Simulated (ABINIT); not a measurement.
Crystal: Te2Au.

```xyz
3
Lattice="3.5974 -2.2073 0.0000 3.5974 2.2073 0.0000 -0.0034 0.0000 5.0703" Properties=species:S:1:pos:R:3 pbc="T T T"
Au    0.0000    0.0000    0.0000
Te    2.2326    0.0000    3.6084
Te    4.9587    0.0000    1.4619
```

Base run:

* Program: ABINIT 10.8.3 (patched build)
* Functional: PBE
* Potentials or basis: JTH PAW PBE v2.0
* Cutoff: 544 eV
* k mesh: 6 × 6 × 4
* Occupations: fermi-dirac, width 0.05 eV
* Spin: no spin polarisation

Its results: band gap on the k mesh none (metal or under the smearing width); pressure 1.8 GPa; largest force 0.446 eV/Å.

Q: The run is repeated on the same cell with these changes: functional from PBE to PBEsol. What comes out?

A: Band gap on the k mesh none (metal or under the smearing width); pressure -1.9 GPa; largest force 0.326 eV/Å.

PBEsol binds more tightly than PBE, so the same cell stands under less pressure.

Caveats: the PAW data sets were made with another functional, which shifts forces and pressure a little (some runs).

Wall times with 3 atoms in the input: PBE single point, 2.2 min; PBEsol single point, 2.9 min. They ran on one thread of Arm Neoverse V1. Launch command: `abinit run.abi > log 2>&1`. The times give a sense of scale, and aren't a controlled comparison. The hosts were shared, so the times are rough.
